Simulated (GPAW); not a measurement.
SrFeO3, 5 atoms in the cell. The typed cell holds 5 atoms: a = 3.829 Å, b = 3.829 Å, c = 3.829 Å, α = 90.00°, β = 90.00°, γ = 90.00°. The cell is a database's computed one. The cell isn't the ideal one: atoms moved at random, drawn with an rms of 0.05 Å.

- Program: GPAW 26.7.0
- Task: single point
- Functional: PBE
- Potentials or basis: GPAW PAW data sets (gpaw-data 1.2.1)
- Cutoff: 800 eV
- Basis: pw
- k mesh: 7 × 7 × 7
- Occupations: fermi-dirac, width 0.05 eV
- Spin: collinear spin, ferromagnetic start
- Starting moments: [0.0, 3.0, 0.0, 0.0, 0.0] μB
- Maxiter: 150

Potentials or basis: GPAW PAW data sets (gpaw-data 1.2.1), pw.

The run is started by

```console
$ OMP_NUM_THREADS=1 python run.py
```

Hardware: 1 thread of Arm Neoverse V1, on a shared host.

How long does it take, and how much memory?

Wall time 12 min on 1 thread of Arm Neoverse V1, with other jobs on the host, peak memory 0.86 GiB. Counts: scf iterations 15, plane waves 2902, bands 33, k points 172.
